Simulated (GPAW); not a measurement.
The system is TiZn3.

```
CELL_PARAMETERS angstrom
3.88083 0.00000 0.00000
0.00000 3.88083 0.00000
0.00000 0.00000 3.88083
ATOMIC_POSITIONS crystal
Zn 0.50000 0.00000 0.50000
Zn 0.50000 0.50000 0.00000
Zn 0.00000 0.50000 0.50000
Ti 0.00000 0.00000 0.00000
```

The cell comes from a database or a generator and needn't be the stable form of this composition.

Base run:

* Program: GPAW 26.7.0
* Functional: LDA
* Potentials or basis: the program's PAW data sets (release 1.2.1) made for this functional
* Cutoff: 600 eV
* Basis: pw
* k mesh: 7 × 7 × 7
* Occupations: gaussian, width 0.05 eV
* Spin: no spin polarisation

Its results: band gap on the k mesh none (metal or under the smearing width); pressure -6.9 GPa.

Task: The run is repeated on the same cell with these changes: functional from LDA to RPBE. What comes out?

Result: Band gap on the k mesh none (metal or under the smearing width); pressure 6.9 GPa.

RPBE binds less tightly than LDA, so the same cell stands under more pressure.

Wall times with 4 atoms in the input: LDA single point, 31 s; RPBE single point, 34 s. They ran on one thread of Arm Neoverse V2. This isn't a like-for-like benchmark. The hosts were shared with other jobs.
